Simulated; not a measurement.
## HfCo: pressure against volume scale

All results are calculated. Periodic Kohn-Sham DFT of a crystal at fixed atoms, scaled to volume_scale times the given cell; pressure positive in compression, energy less spherical unpolarised free atoms, largest_vzz the field gradient of largest size among the nuclei.

The cell before it is scaled or strained (space group Pm-3m, No. 221):
```
HfCo
1.0
      3.1640     0.0000     0.0000
      0.0000     3.1640     0.0000
      0.0000     0.0000     3.1640
Hf Co
1 1
Direct
  0.50000 0.50000 0.50000
  0.00000 0.00000 0.00000
```

Settings of every row: method frozen-core PAW; functional PBE; relativity scalar; k mesh 13x13x13; filling fermi-dirac; smearing width 0.08 eV; wave cutoff 420 eV; paw set soft_2.

Atom:
```csv
element,start moment (bohr magneton)
Hf,0
Co,2
```

Limits: no spin-orbit coupling on heavy atoms; with one magnetic atom in the cell only parallel moments are possible.

```csv
row,volume scale,V (Å³/atom),pressure (GPa),cell moment (bohr magneton)
1,0.9405,14.895,10.861,0.708
2,0.97,15.362,5.209,0.766
3,1,15.837,0.293,0.82
4,1.03,16.312,?,?
5,1.06,16.787,-7.516,0.906
```

Question: what pressure should row 4 give?

Worked fit of pressure. Take u = (V_r/V)^(2/3) − 1 with V_r = 15.599 Å³ an atom, which is twice the finite (Eulerian) strain; such expansions in the strain, on which the Birch-Murnaghan equation of state is built, carry the rest volume and the bulk modulus. The shown rows have u = 0.03127, 0.01026, -0.01004, -0.04775. Least squares give pressure = 2.6613 + 242.734 × u + 620.34 × u² GPa; a straight line predicts inner rows, each left out in turn, worse (root mean square 0.61 against 0.016 GPa). The rows lie off it by 0.003, -0.008, 0.006, -0.001 (root mean square 0.0052 GPa). The pressure vanishes at u = -0.0113, or V = 15.87 Å³ an atom, and there the bulk modulus at fixed shape and fractions is B = −V dP/dV = (2/3)(1 + u) dP/du = 151 GPa. The withheld row has u = -0.02936, so the fit gives 2.6613 + 242.734 × (-0.02936) + 620.34 × (-0.02936)² = -3.931 GPa.

The calculation gave -3.904 GPa. The fit lies 0.027 GPa (0.15 % of the column's range) below it; its largest miss of a shown row is 0.008 GPa.

The other values of row 4: cell moment 0.869 bohr magneton.

Cost: 5 timed runs behind this (inputs of 2 atoms) needed 14 to 25 s of wall time each (median 15 s), on one thread (processor not recorded). The program was a development build.
